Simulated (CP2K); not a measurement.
Runs of CP2K 2026.2 on CuF2. The structure is tetragonal, space group P4/mmm (No. 123). The conventional cell has a = 3.747 Å, b = 3.747 Å, c = 3.607 Å, α = 90.00°, β = 90.00°, γ = 90.00°. Cu (site symmetry 4/mmm) has 4 F at 1.87 Å as nearest neighbours. Around F (site symmetry mmm) lie 2 Cu at 1.87 Å. The cell comes from a database or a generator and needn't be the stable form of this composition.

```tsv
task	level	potentials or basis	cell	k mesh	smearing	EPS_DEFAULT	k points reduced by the point group	NGRIDS	points a segment of the path (NPOINTS)	bands added on the path	gap on the mesh (eV)	pressure (GPa)
band structure	TASK	POTENTIAL_UZH Cu GTH-SCAN-q11, F GTH-SCAN-q7; TZVP-MOLOPT-SCAN-GTH basis	as given	7 × 7 × 7	fermi-dirac 0.05 eV	1.0E-9	yes	4	10	6	none	2.1
band structure	r2SCAN	POTENTIAL_UZH Cu GTH-SCAN-q11, F GTH-SCAN-q7; TZVP-MOLOPT-SCAN-GTH basis	as given	7 × 7 × 7	fermi-dirac 0.01 eV	1.0E-10	yes	4	10	4	none	(a)
band structure	LDA	GTH_POTENTIALS Cu GTH-PADE-q11, F GTH-PADE-q7; TZVP-MOLOPT-PBE-GTH basis	as given	7 × 7 × 7	fermi-dirac 0.1 eV	1.0E-10	yes	4	8	6	none	-5.2
band structure	SCAN	POTENTIAL_UZH Cu GTH-SCAN-q11, F GTH-SCAN-q7; TZVP-MOLOPT-SCAN-GTH basis	as given	7 × 7 × 7	fermi-dirac 0.05 eV	1.0E-10	yes	5	6	6	none	-2.7
relaxation of cell and atoms	LDA	GTH_POTENTIALS Cu GTH-PADE-q11, F GTH-PADE-q7; TZVP-MOLOPT-PBE-GTH basis	relaxed	6 × 6 × 6	fermi-dirac 0.0259 eV	1.0E-9	-	5	-	-	none	0.0
```

Alike in all rows: no spin polarisation.

Question: Fill in the values left out.

Answer: (a) -2.5.

Caveats: the basis of atomic orbitals isn't converged, which shifts pressures, moduli and gaps; an odd number of electrons without spin polarisation forces a metal; a magnetic or distorted state may lie lower; the run has no spin polarisation; semilocal functionals often make such compounds metallic where correlation or magnetic order opens a gap, which also shifts bond lengths; the potentials were made for another functional, which shifts forces and pressure (some runs).

A k mesh can miss the band edges.

A gap of «none» marks a metal or a gap under the smearing width.

Not every run made on this cell is shown here.

Wall time of the runs with 3 atoms in the input: SCAN band structure, 96 s; TASK band structure, 96 s; LDA band structure, 1.7 min; r2SCAN band structure, 1.8 min; LDA cell relaxation, 13 min. They ran on one thread of Arm Neoverse V2 or Intel Xeon Platinum 8375C (Ice Lake). Launch command of the longest: `OMP_NUM_THREADS=1 cp2k.psmp -i cuf2_vcrelax.inp -o cuf2_vcrelax.out`. This isn't a like-for-like benchmark. The hosts were shared with other jobs.
